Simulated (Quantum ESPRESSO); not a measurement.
Li2TiO3:

```
Ti O Li
1.0
     2.57104   -4.28082    0.00000
     2.57104    4.28082    0.00000
    -1.88026    0.00000    4.66976
Ti O Li
2 6 4
Direct
  0.58960 0.41040 0.75000
  0.41040 0.58960 0.25000
  0.00000 0.50000 0.00000
  0.64938 0.79833 0.01119
  0.50000 0.00000 0.50000
  0.35062 0.20167 0.98881
  0.20167 0.35062 0.48881
  0.79833 0.64938 0.51119
  0.24373 0.75627 0.75000
  0.91941 0.08059 0.75000
  0.75627 0.24373 0.25000
  0.08059 0.91941 0.25000
```

The cell comes from a database or a generator and needn't be the stable form of this composition.

- Program: Quantum ESPRESSO 7.5
- Task: single point
- Functional: PBE
- Potentials or basis: SSSP 1.3 efficiency PBE
- Cutoff: 748 eV
- Density cutoff: 5987 eV
- k mesh: 7 × 7 × 6
- Occupations: fermi-dirac, width 0.05 eV
- Spin: no spin polarisation

On this cell: pressure 3.9 GPa; largest force 0.076 eV/Å; band gap on the k mesh 2.55 eV, indirect (least direct gap 2.63 eV).

The same run follows on a disturbed copy (atoms moved at random, drawn with an rms of 0.05 Å):

```
CELL_PARAMETERS angstrom
2.57104 -4.28082 0.00000
2.57104 4.28082 0.00000
-1.88026 0.00000 4.66976
ATOMIC_POSITIONS crystal
Ti 0.59568 0.39503 0.74888
Ti 0.40843 0.59372 0.25043
O 0.99722 0.50389 0.99849
O 0.63558 0.78908 0.00579
O 0.48996 0.98631 0.50333
O 0.35361 0.19917 0.99211
O 0.20343 0.34497 0.47810
O 0.80999 0.66453 0.52000
Li 0.24694 0.77392 0.76310
Li 0.91216 0.07527 0.75553
Li 0.75576 0.24301 0.24729
Li 0.08624 0.93563 0.24954
```

**Question.** What does the disturbed cell give?

**Answer.** The energy moves by +16.7 meV/atom; pressure 4.3 GPa; largest force 1.653 eV/Å; band gap on the k mesh 2.42 eV, indirect (least direct gap 2.60 eV).

Forces in eV/Å, atoms in the order of the input:
```
Ti   0.402  1.601 -0.093
Ti   0.003 -1.099  0.191
O   -0.135 -0.291 -0.008
O    0.353 -0.027  0.177
O    0.650  0.368  0.143
O    0.045  0.037 -0.119
O   -0.169  0.106  0.276
O   -0.751 -0.134 -0.268
Li  -0.213 -0.233 -0.238
Li   0.038 -0.279 -0.008
Li   0.092  0.011  0.099
Li  -0.316 -0.061 -0.153
```

Stress tensor (GPa, compression positive):
```
3.85 0.89 1.64
0.89 5.31 1.38
1.64 1.38 3.69
```

Caveats: an odd mesh through Γ misses points on the zone boundary, where band edges often lie.

Cost: of two timed runs behind this (PBE single point; inputs of 12 atoms), the shorter took 2.6 min of wall time and the longer 4.6 min, on 2 MPI ranks of Intel Xeon 6975P-C (Granite Rapids). Launch command of the longer: `OMP_NUM_THREADS=1 mpirun -n 2 pw.x -nk 2 -in pw.in > pw.out`. The hosts were shared with other jobs, which can slow a run.
